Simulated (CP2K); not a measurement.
Runs of CP2K 2026.2 on HfC. The structure is cubic, space group Fm-3m (No. 225). The conventional cell has a = 4.650 Å, b = 4.650 Å, c = 4.650 Å, α = 90.00°, β = 90.00°, γ = 90.00°. Hf (site symmetry m-3m) has 6 C at 2.32 Å as nearest neighbours. C (site symmetry m-3m) is surrounded by 6 Hf at 2.32 Å. 

```tsv
task	level	potentials or basis	cell	smearing	EPS_DEFAULT	NGRIDS	points a segment of the path (NPOINTS)	bands added on the path	CUTOFF of the grids	gap on the mesh (eV)	pressure (GPa)
band structure	LDA	GTH_POTENTIALS Hf GTH-PADE-q12, C GTH-PADE-q4; TZVP-MOLOPT-PBE-GTH basis	as given	fermi-dirac 0.05 eV	1.0E-9	4	6	2	450 Ry	none	-49.4
single point	PBEsol	POTENTIAL_UZH Hf GTH-PBE-q12, C GTH-PBE-q4; TZVP-MOLOPT-PBE-GTH basis	atoms moved at random, drawn with an rms of 0.05 Å	fermi-dirac 0.05 eV	1.0E-10	4	-	-	450 Ry	none	-6.3
band structure	r2SCAN	POTENTIAL_UZH Hf GTH-SCAN-q12, C GTH-SCAN-q4; TZVP-MOLOPT-SCAN-GTH basis	as given	fermi-dirac 0.05 eV	1.0E-10	4	6	4	675 Ry	none	-5.9
band structure	PBEsol	POTENTIAL_UZH Hf GTH-PBE-q12, C GTH-PBE-q4; TZVP-MOLOPT-PBE-GTH basis	as given	fermi-dirac 0.01 eV	1.0E-9	5	6	4	450 Ry	none	(a)
```

Alike in all rows: no spin polarisation; k mesh 10 × 10 × 10.

Problem. Estimate the missing entries.

Solution. (a) -6.5.

Caveats: the basis of atomic orbitals isn't converged, which shifts pressures, moduli and gaps; spin-orbit coupling is left out, which moves the levels of the heavy elements (some runs); the potentials were made for another functional, which shifts forces and pressure (some runs); the pressure on the cell as given is tens of GPa (some runs).

A k mesh can miss the band edges, and the runs leave out spin-orbit coupling on Hf.

A gap of «none» marks a metal or a gap under the smearing width.

Wall time of the runs with 2 atoms in the input: LDA band structure, 70 s; PBEsol band structure, 73 s; PBEsol single point, 2.3 min; r2SCAN band structure, 2.4 min. They ran on one thread of Arm Neoverse V2. Launch command of the longest: `OMP_NUM_THREADS=1 cp2k.psmp -i hfc_bands.inp -o hfc_bands.out`. This isn't a like-for-like benchmark. The hosts were shared, so the times are rough.
